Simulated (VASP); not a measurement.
Wanted: the native input for a VASP 6.6.1 run.

```yaml
Task: relaxation of cell and atoms
Functional: PBEsol
Potentials_or_basis: VASP PAW PBE potentials, release 64 (Hg, S)
Cutoff: 600 eV
k_mesh: 14 × 14 × 14
Occupations: gaussian, width 0.1 eV
Spin: no spin polarisation
Dipole_correction: no
Further_INCAR_settings: ALGO = Normal; EDIFF = 1e-07; IBRION = 2; EDIFFG = -0.005; NSW = 100; ISIF = 3
```

The structure of HgS lies in POSCAR:

```
HgS
1.0
    0.0000000000      2.7907650000      2.7907650000
    2.7907650000      0.0000000000      2.7907650000
    2.7907650000      2.7907650000      0.0000000000
Hg S
1 1
Direct
    0.0000000000      0.0000000000      0.0000000000
    0.5000000000      0.5000000000      0.5000000000
```

Measurements of this composition are mostly on another form, of space group No. 152.

One way to write it, as run:

INCAR

```
SYSTEM = HgS
PREC     = Accurate       ! precision mode
ENCUT    = 600            ! plane-wave cutoff, eV
EDIFF    = 1E-7           ! SCF threshold, eV
ISMEAR   = 0              ! smearing method
SIGMA    = 0.1            ! smearing width, eV
LREAL    = .False.        ! projectors in reciprocal space
LASPH    = .True.         ! aspherical terms in the spheres
NELM     = 100            ! most SCF steps
ALGO     = Normal         ! electronic algorithm
ISIF     = 3              ! what is computed and relaxed
LWAVE    = .False.        ! write WAVECAR
LCHARG   = .False.        ! write CHGCAR
GGA      = PS             ! functional
IBRION   = 2              ! ionic algorithm
NSW      = 100            ! ionic steps
EDIFFG   = -0.005         ! ionic threshold
```

KPOINTS

```
Automatic mesh
0
Gamma
  14 14 14
  0 0 0
```

Potentials or basis: VASP PAW PBE potentials, release 64 (Hg, S).

Launch:

```sh
$ cat potpaw_PBE.64/Hg/POTCAR potpaw_PBE.64/S/POTCAR > POTCAR
$ mpirun -np 1 vasp_std > vasp.out
```

It gave:

The relaxed volume is 20.41 Å³/atom and the relaxed cell is a = 3.865 Å, b = 3.865 Å, c = 3.865 Å, α = 60.00°, β = 60.00°, γ = 60.00°. The space group after relaxing (to 0.05 Å) is Fm-3m (No. 225). The energy gained by relaxing is 19.1 meV/atom, the ionic steps are 3 and the pressure after relaxing is 0.0 GPa. The band gap on the k mesh is none (metal or under the smearing width).

Caveat: the PAW data sets were made with another functional, which shifts forces and pressure a little.

It took 81 s on 1 thread of Intel(R) Xeon(R) 6975P-C (Granite Rapids) (shared host), peak memory 0.23 GiB.
